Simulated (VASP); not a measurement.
The system is BaC2.

```xyz
6
Lattice="3.7757 -2.3542 -0.0032 3.7757 2.3542 -0.0032 -2.8462 0.0000 7.7032" Properties=species:S:1:pos:R:3 pbc="T T T"
Ba    1.6410   -1.4760    5.7742
Ba    3.0641    1.4760    1.9226
C     2.9002    0.7154    7.2756
C     0.3818    0.7154    4.2729
C     4.3233   -0.7154    3.4240
C     1.8049   -0.7154    0.4213
```

The cell comes from a database or a generator and needn't be the stable form of this composition.

Base run:

- Program: VASP 6.6.1
- Functional: PBEsol
- Potentials or basis: VASP PAW PBE potentials, release 64 (Ba_sv, C)
- Cutoff: 700 eV
- k mesh: 8 × 8 × 4
- Occupations: gaussian, width 0.02 eV
- Spin: no spin polarisation

Its results: band gap on the k mesh 1.92 eV, indirect (least direct gap 1.97 eV); pressure 0.0 GPa; largest force 0.005 eV/Å.

Task: The run is repeated on the same cell with these changes: functional from PBEsol to r2SCAN; cutoff from 700 eV to 520 eV. What comes out?

Result: Band gap on the k mesh 2.36 eV, indirect (least direct gap 2.41 eV); pressure 1.3 GPa; largest force 0.651 eV/Å.

r2SCAN gives the wider gap, since meta-GGAs in the generalised Kohn-Sham scheme recover part of the derivative discontinuity.

Caveats: the PAW data sets were made with another functional, which shifts forces and pressure a little; spin-orbit coupling is left out, which moves the levels of the heavy elements.

A k mesh can miss the band edges.

Wall times with 6 atoms in the input: PBEsol single point, 6 min; r2SCAN single point, 13 min. They ran on one MPI rank of Intel Xeon Platinum 8488C (Sapphire Rapids). Launch command: `mpirun -np 1 vasp_std > vasp.out`. The times give a sense of scale, and aren't a controlled comparison. The hosts were shared, so the times are rough.
